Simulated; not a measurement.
Set up this calculation, as the native input.

```
Task                                : band structure
Functional                          : r2SCAN
Potentials or basis                 : built-in PAW
Cutoff                              : 500 eV (not typed: the program's choice for these potentials)
k mesh                              : 7 × 7 × 5
Occupations                         : fermi-dirac, width 0.05 eV
Spin                                : no spin polarisation
Path                                : [["G", "X", "M", "G", "Z", "R", "A", "Z"], ["X", "R"], ["M", "A"]]
Points for each segment of the path : 14
```

ZnCdSe2:

```
Cd Se Zn
1.0
     4.15045    0.00000    0.00000
     0.00000    4.15045    0.00000
     0.00000    0.00000    5.96197
Cd Se Zn
1 2 1
Direct
  0.00000 0.00000 0.00000
  0.50000 0.00000 0.27392
  0.00000 0.50000 0.72608
  0.50000 0.50000 0.50000
```

The cell comes from a database or a generator and needn't be the stable form of this composition.

The input as run:

input.yaml

```yaml
crystal:
  lattice:
    - [4.15045226, 0.0, 0.0]
    - [0.0, 4.15045226, 0.0]
    - [0.0, 0.0, 5.96197231]
  atoms:
    - { symbol: Cd, position: [0.0, 0.0, 0.0] }
    - { symbol: Se, position: [0.5, 0.0, 0.27392259] }
    - { symbol: Se, position: [0.0, 0.5, 0.72607741] }
    - { symbol: Zn, position: [0.5, 0.5, 0.5] }
hamiltonian:
  xc: r2scan
  pseudopotentials: { kind: paw }
kpoints:
  mp_grid: { grid: [7, 7, 5] }
  band_path:
    path:
      - [[0.0, 0.0, 0.0], [0.0, 0.5, 0.0], [0.5, 0.5, 0.0], [0.0, 0.0, 0.0], [0.0, 0.0, 0.5], [0.0, 0.5, 0.5], [0.5, 0.5, 0.5], [0.0, 0.0, 0.5]]
      - [[0.0, 0.5, 0.0], [0.0, 0.5, 0.5]]
      - [[0.5, 0.5, 0.0], [0.5, 0.5, 0.5]]
    npoints: 14
scf:
  occupations: { method: fermi_dirac, width: 0.05 }
  n_extra_bands: 10
output:
  forces: true
  stress: true
  eigenvalues: true
  fatbands: true
```

Potentials or basis: built-in PAW.

Command:

```sh
$ dft run input.yaml --threads 2 --pin off --max-ram 5632MiB --backend cpu --events-out ev --progress --plain --runs-dir out
```

It gave:

| Item | Value |
| --- | --- |
| Pressure | -0.1 GPa |
| Largest force | 0.010 eV/Å |
| Band gap on the k mesh | 1.30 eV, direct |
| Band gap along the path | 1.30 eV, direct |

Caveat: the PAW data sets come from PBE, with cores solved anew for the run's functional, which leaves a small shift of forces and pressure.

Wall time 3.2 min on 2 threads of Intel(R) Xeon(R) Processor @ 2.50GHz (Skylake/Cascade Lake), with other jobs on the host, peak memory 0.77 GiB.
